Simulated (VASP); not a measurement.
Write the native input for VASP 6.6.1 that does the following.

| Property | Result |
| --- | --- |
| Task | band structure |
| Functional | r2SCAN |
| Potentials or basis | VASP PAW PBE potentials, release 64 (In_d, P) |
| Cutoff | 520 eV |
| k mesh | 6 × 6 × 4 |
| Occupations | gaussian, width 0.02 eV |
| Spin | spin-orbit coupling, no magnetisation |
| Ladder | free |
| Further INCAR settings | ALGO = Normal; EDIFF = 1e-06 |

The structure of InP lies in POSCAR:

```
InP
1.0
    4.1681106533      0.0000000000      0.0000000000
   -2.0840553266      3.6096897115      0.0000000000
    0.0000000000      0.0000000000      6.8399900700
In P
2 2
Direct
    0.3333333333      0.6666666667      0.0001962500
    0.6666666667      0.3333333333      0.5001962500
    0.3333333333      0.6666666667      0.3748047500
    0.6666666667      0.3333333333      0.8748047500
```

Measurements of this composition are mostly on another form, of space group No. 216.

The input as run:

INCAR

```
SYSTEM = InP
  PREC = Accurate
  ENCUT = 520
  EDIFF = 1E-6
  ISMEAR = 0
  SIGMA = 0.02
  LREAL = .False.
  LASPH = .True.
  NELM = 80
  ALGO = Normal
  ISIF = 2
  LWAVE = .False.
  LCHARG = .False.
  MAGMOM = 0 0 0 0 0 0 0 0 0 0 0 0
  LORBIT = 11
  LSORBIT = .True.
  GGA_COMPAT = .False.
  METAGGA = R2SCAN
  LMIXTAU = .True.
  KPAR = 2
```

KPOINTS

```
regular mesh
0
Gamma
  6 6 4
  0 0 0
```

KPOINTS_OPT

```
path GMKGALHA,LM,KH
15
line-mode
reciprocal
 0.0000000000  0.0000000000  0.0000000000  G
 0.5000000000  0.0000000000  0.0000000000  M

 0.5000000000  0.0000000000  0.0000000000  M
 0.3333333333  0.3333333333  0.0000000000  K

 0.3333333333  0.3333333333  0.0000000000  K
 0.0000000000  0.0000000000  0.0000000000  G

 0.0000000000  0.0000000000  0.0000000000  G
 0.0000000000  0.0000000000  0.5000000000  A

 0.0000000000  0.0000000000  0.5000000000  A
 0.5000000000  0.0000000000  0.5000000000  L

 0.5000000000  0.0000000000  0.5000000000  L
 0.3333333333  0.3333333333  0.5000000000  H

 0.3333333333  0.3333333333  0.5000000000  H
 0.0000000000  0.0000000000  0.5000000000  A

 0.5000000000  0.0000000000  0.5000000000  L
 0.5000000000  0.0000000000  0.0000000000  M

 0.3333333333  0.3333333333  0.0000000000  K
 0.3333333333  0.3333333333  0.5000000000  H
```

Potentials or basis: VASP PAW PBE potentials, release 64 (In_d, P).

The run is started by

```sh
$ cat potpaw_PBE.64/In_d/POTCAR potpaw_PBE.64/P/POTCAR > POTCAR
$ mpirun -np 2 vasp_ncl > vasp.out
```

It gave:

| Property | Result |
| --- | --- |
| Pressure | -0.1 GPa |
| Valence electrons inside the program's atomic spheres | In 11.49; P 2.52 |

Caveat: the PAW data sets were made with another functional, which shifts forces and pressure a little.

Run time: 21 min on 2 MPI ranks on Intel(R) Xeon(R) 6975P-C (Granite Rapids) (shared host), peak memory 0.72 GiB a rank.
